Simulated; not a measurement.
## Telling polymorphs of ZnIn2S4 apart by 67Zn

Computed with an electronic-structure code: DFT, PBE, plane waves and PAW, scalar-relativistic, 420 eV cutoff. Q(67Zn) = 122.0 mb, I = 5/2. The cells come from the Materials Project (computed, not necessarily observed phases), with the atoms as given. Forces reach 0.2 eV/Å in them. Spin–orbit coupling is left out.

**Question.** A calculated 67Zn parameter set reads: no gradient. Which structure does it belong to?
A.
ZnIn2S4
Space group Fd-3m:1 (No. 227); a = 10.7523 Å.

```csv
site,Wyckoff,site symmetry,x,y,z
Zn,8a,-43m,0.7500,0.7500,0.2500
In,16d,.-3m,0.1250,0.3750,0.8750
S,32e,.3m,0.3706,0.3706,0.8706
```
B.
ZnIn2S4
Space group P-3m1 (No. 164); a = 3.9291, c = 28.2069 Å, γ = 120.00°.

| site | Wyckoff | site symmetry | x | y | z |
| --- | --- | --- | --- | --- | --- |
| Zn | 2d | 3m. | 0.3333 | 0.6667 | 0.5364 |
| In3 | 2d | 3m. | 0.3333 | 0.6667 | 0.1245 |
| In5 | 2c | 3m. | 0.0000 | 0.0000 | 0.7323 |
| S7 | 2d | 3m. | 0.6667 | 0.3333 | 0.5554 |
| S8 | 2d | 3m. | 0.3333 | 0.6667 | 0.2100 |
| S9 | 2d | 3m. | 0.6667 | 0.3333 | 0.0839 |
| S12 | 2d | 3m. | 0.6667 | 0.3333 | 0.3104 |
C.
ZnIn2S4
Space group P2/m (No. 10); a = 6.7189, b = 3.8868, c = 12.7345 Å, β = 99.96°.

```
site  Wyckoff  site symmetry       x       y       z
  Zn       2m              m  0.2383  0.0000  0.7001
 In3       1a            2/m  0.0000  0.0000  0.0000
 In4       2n              m  0.7229  0.5000  0.6858
 In5       1e            2/m  0.5000  0.5000  0.0000
  S7       2m              m  0.1071  0.0000  0.3757
  S8       2n              m  0.6419  0.5000  0.3681
  S9       2n              m  0.7979  0.5000  0.8892
 S10       2m              m  0.7043  0.0000  0.1101
```

**Answer.** A. ZnIn2S4 in Fd-3m gives no gradient; there Zn has 4 S at 2.41 Å. ZnIn2S4 in P2/m gives |C_Q| = 6.01 MHz, η = 0.27; there Zn has 4 S at 2.33–2.38 Å. ZnIn2S4 in P-3m1 gives |C_Q| = 12.9 MHz, η = 0.00; there Zn has 4 S at 2.33–2.59 Å.

In ZnIn2S4 (P-3m1) small gradients can still move by 0.1 × 10²¹ V/m² or more with the k-mesh.

Run times: 3 timed runs behind this (inputs of 14 atoms) took 17 to 63 s of wall time each, on one thread of various AMD EPYC, Arm Neoverse and Intel Xeon processors. Launch command: `dft run input.yaml --threads 1 --pin off --max-ram 2560MiB --backend cpu --events-out ev --progress --plain --runs-dir out`. The hosts were shared, and the program was a development build.
